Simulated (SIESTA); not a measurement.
Runs of SIESTA 5.4.2 on TiAu. It takes space group Pm-3m (No. 221, cubic). The conventional cell has a = 3.254 Å, b = 3.254 Å, c = 3.254 Å, α = 90.00°, β = 90.00°, γ = 90.00°. Around Au (site symmetry m-3m) lie 8 Ti at 2.82 Å. Ti (site symmetry m-3m) is surrounded by 8 Au at 2.82 Å. Measurements of this composition are mostly on another form, of space group No. 51.

```csv
level,potentials or basis,gap on the mesh (eV),pressure (GPa),relaxed volume (Å³/atom)
AM05,"PseudoDojo 0.4 standard (PBEsol files), DZP (energy shift 0.003 Ry; two zetas on semicore shells)",none,0.0,(b)
PW91,"PseudoDojo 0.4 standard (PBE files), DZP (energy shift 0.003 Ry; two zetas on semicore shells)",none,0.1,17.40
BLYP,"PseudoDojo 0.4 standard (PBE files), DZP (energy shift 0.003 Ry; two zetas on semicore shells)",none,0.0,18.27
WC,"PseudoDojo 0.4 standard (PBEsol files), DZP (energy shift 0.003 Ry; two zetas on semicore shells)",none,0.1,16.79
revPBE,"PseudoDojo 0.4 standard (PBE files), DZP (energy shift 0.003 Ry; two zetas on semicore shells)",none,0.0,(a)
```

Alike in all rows: task relaxation of cell and atoms; no spin polarisation; cell relaxed; k mesh 6 × 6 × 6; smearing fermi-dirac 0.05 eV; grid cutoff 800 Ry; energy shift 0.003 Ry.

Problem. Fill in the values left out.

Solution. (a) 17.75; (b) 16.71.

Caveats: short orbitals over semicore shells can move pressures by several GPa; the potentials were made for another functional, which shifts forces and pressure; the basis of atomic orbitals isn't converged, which shifts pressures, moduli and gaps.

A k mesh can miss the band edges, and the runs leave out spin-orbit coupling on Au.

A gap of «none» marks a metal or a gap under the smearing width.

Runs at the PBE level aren't shown here.

Wall-clock times with 2 atoms in the input: PW91 cell relaxation, 3 min; WC cell relaxation, 3.1 min; BLYP cell relaxation, 3.7 min; revPBE cell relaxation, 3.7 min; AM05 cell relaxation, 3.9 min. They ran on one thread of Intel Xeon Platinum 8375C (Ice Lake). The times give a sense of scale, and aren't a controlled comparison. The hosts were shared with other jobs.
